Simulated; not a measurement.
**Quadrupolar parameters in Al₃NO₃**

The cell is a computed structure from the Materials Project (it need not be an observed phase).

```cif
data_Al3NO3
_symmetry_space_group_name_H-M 'R-3m:H'
_symmetry_Int_Tables_number 166
_cell_length_a 5.6616
_cell_length_b 5.6616
_cell_length_c 14.0922
_cell_angle_alpha 90.000
_cell_angle_beta 90.000
_cell_angle_gamma 120.000
loop_
_atom_site_label
_atom_site_type_symbol
_atom_site_symmetry_multiplicity
_atom_site_Wyckoff_symbol
_atom_site_fract_x
_atom_site_fract_y
_atom_site_fract_z
Al1 Al 6 c 0.0000 0.0000 0.8667
Al3 Al 3 b 0.0000 0.0000 0.5000
Al4 Al 9 e 0.1667 0.8333 0.3333
N N 6 c 0.0000 0.0000 0.2631
O O 18 h 0.8418 0.1582 0.4177
```

One atom of each set is listed; the run and its k-mesh use a cell of 14 atoms with edges of 5.72, 5.72, 5.72 Å.

The numbers come from a DFT calculation (r2SCAN, plane waves and PAW, scalar-relativistic, 500 eV cutoff, Γ-centred 5×5×5 k-points, Fermi–Dirac smearing 0.02 eV).

V_zz is the principal component of the electric field gradient with the largest magnitude, η = (V_xx − V_yy)/V_zz and C_Q = eQV_zz/h.

Al-27: I = 5/2, Q = 146.6 mb; 14N: I = 1, Q = 20.44 mb; ¹⁷O: I = 5/2, Q = -25.58 mb. Q values from Pyykkö, Mol. Phys. 116, 1328 (2018).

Problem. What field gradients does the calculation give at each kind of site?

Solution. 

```csv
site,atoms,first shell,V_zz (10²¹ V/m²),η,C_Q (MHz)
Al1,2,"1 N at 1.83 Å, 3 O at 1.85 Å",-3.12,0.00,-11.1
Al3,1,6 O at 1.94 Å,0.12,0.00,0.413
Al4,3,"2 N at 1.91 Å, 4 O at 1.99 Å",-5.53,0.04,-19.6
N,2,4 Al at 1.83–1.91 Å,1.52,0.00,0.753
O,6,4 Al at 1.85–1.99 Å; also 2 Al at 3.27 Å,3.73,0.51,-2.31
```

An axis of threefold or higher order runs through Al1, Al3 and N, so V_zz lies along it and η is zero.

At this cell the r2SCAN pressure is -6 GPa, so with r2SCAN the cell would shrink if it were relaxed. The entry's cell may itself be off. With these PAW files V_zz is typically within 2 to 3 % of all-electron values, but misses above 10 % occur on Al.

Cost: the run behind this (14 atoms in its input) took 27 s (wall time) on one thread of Arm Neoverse V1, with a peak memory of 0.81 GiB. The command was `dft run input.yaml --threads 1 --pin off --max-ram 2560MiB --backend cpu --events-out ev --progress --plain --runs-dir out`. The host was shared, and the program was a development build.
